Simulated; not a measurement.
Space group P6_3/mmc (No. 194). a = 4.730 Å, b = 4.730 Å, c = 5.618 Å, α = 90.00°, β = 90.00°, γ = 120.00°
| atom | site | symmetry | x | y | z |
| --- | --- | --- | --- | --- | --- |
| Ti | 2d | -6m2 | 0.3333 | 0.6667 | 0.7500 |
| Ti | 2a | -3m. | 0.0000 | 0.0000 | 0.0000 |
| Sn | 2c | -6m2 | 0.3333 | 0.6667 | 0.2500 |

Equation of state of this Ti2Sn structure (not necessarily the ground state), with shape and atoms relaxed at each volume where symmetry leaves them free. Method: DFT r2SCAN, scalar-relativistic, plane waves, PAW.

Settings: cutoff 500 eV, Γ-centred mesh 12×12×6 on the computed 6-atom cell, Gaussian smearing of 0.10 eV; no spin polarisation.

```
V (Å³/atom) E − E(largest V) (meV/atom) P (GPa) gap on mesh (eV)
     15.967                        65.52    20.47              0.12
     16.511                         7.13    14.09              0.09
     17.055                       -31.20     8.64              0.00
     17.600                       -52.39     3.99              0.00
     18.144                       -58.93     0.00              0.00
     18.688                       -52.95    -3.40              0.00
     19.233                       -36.25    -6.31              0.00
     19.958                         0.00    -9.54              0.00
```

Problem. Fit a third-order Birch–Murnaghan equation to E(V).

Solution. V0 = 18.14 Å³/atom, B0 = 123 GPa, B0' = 4.2.

The gaps are read on the mesh, which can miss the band edges, so they can be too wide.

Wall-clock times with 6 atoms in the input, where recorded: r2SCAN fixed-volume relaxation (7 runs), 98 s to 2.9 min each; r2SCAN cell relaxation, 4.6 min. They ran on one thread of Arm Neoverse V2. Launch command: `dft run input.yaml --threads 1 --pin off --max-ram 2560MiB --backend cpu --events-out ev --progress --plain --runs-dir out`. Each time covers all that its run computed. The hosts were shared, so the times are rough. The program was a development build.
